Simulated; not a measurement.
## MnSe under changes of volume

One of the cells (24.642 Å³/atom); the others are scaled copies at fixed shape and fractional positions:

```xyz
2
Lattice="0.0000 2.9100 2.9100 2.9100 0.0000 2.9100 2.9100 2.9100 0.0000" Properties=species:S:1:pos:R:3 pbc="T T T"
Se    4.3650    4.3650    4.3650
Mn    0.0000    0.0000    0.0000
```

| Item | Value |
| --- | --- |
| Program | unnamed code |
| Functional | PBEsol |
| Potentials or basis | built-in PAW |
| Cutoff | 420 eV (not typed: the program's choice for these potentials) |
| k mesh | 7 × 7 × 7 |
| Occupations | fermi-dirac, width 0.05 eV |
| Spin | collinear spin, ferromagnetic start |
| Starting moments | [0.0, 4.0] μB |

```csv
volume (Å³/atom),energy over the lowest point (meV/atom),pressure (GPa),moment (μB per cell)
23.164,9.39,2.4,4.72
23.656,3.20,1.5,4.78
24.149,0.00,0.4,4.82
24.642,?,?,?
25.135,2.91,-1.2,4.89
25.628,7.24,-1.9,4.94
26.121,13.62,-2.6,4.97
```

Question: What does the run at 24.642 Å³/atom give?

Answer: Energy over the lowest point 0.27 meV/atom; pressure -0.5 GPa; moment 4.85 μB per cell.

Worked out: A Birch-Murnaghan fit of order 3 (a polynomial in V^(-2/3)) to the other rows has its minimum at 24.38 Å³/atom with B0 = V·E''(V) = 43 GPa (rough, since the energies scatter). It gives 0.24 meV/atom at 24.642 Å³/atom, against the run's 0.27, and -dE/dV = -0.4 GPa, against -0.5. A parabola through the other rows of the moment, of slope 0.0826 μB per Å³/atom there, gives 4.86 μB, against the run's 4.85.

Energies are extrapolated to zero smearing.

Caveats: a cell with one magnetic atom can't hold antiferromagnetic order, which such compounds often take; the PAW data sets come from PBE, with cores solved anew for the run's functional, which leaves a small shift of forces and pressure.

Cost: 7 timed runs behind this (PBEsol single point; inputs of 2 atoms) took 4.6 to 6.3 s of wall time each (median 5.3 s), on one thread of Intel Xeon at 2.3 GHz. Launch command: `dft run input.yaml --threads 1 --pin off --max-ram 3584MiB --backend cpu --events-out ev --progress --plain --runs-dir out`. The hosts were shared, so the times are rough. The program was a development build.
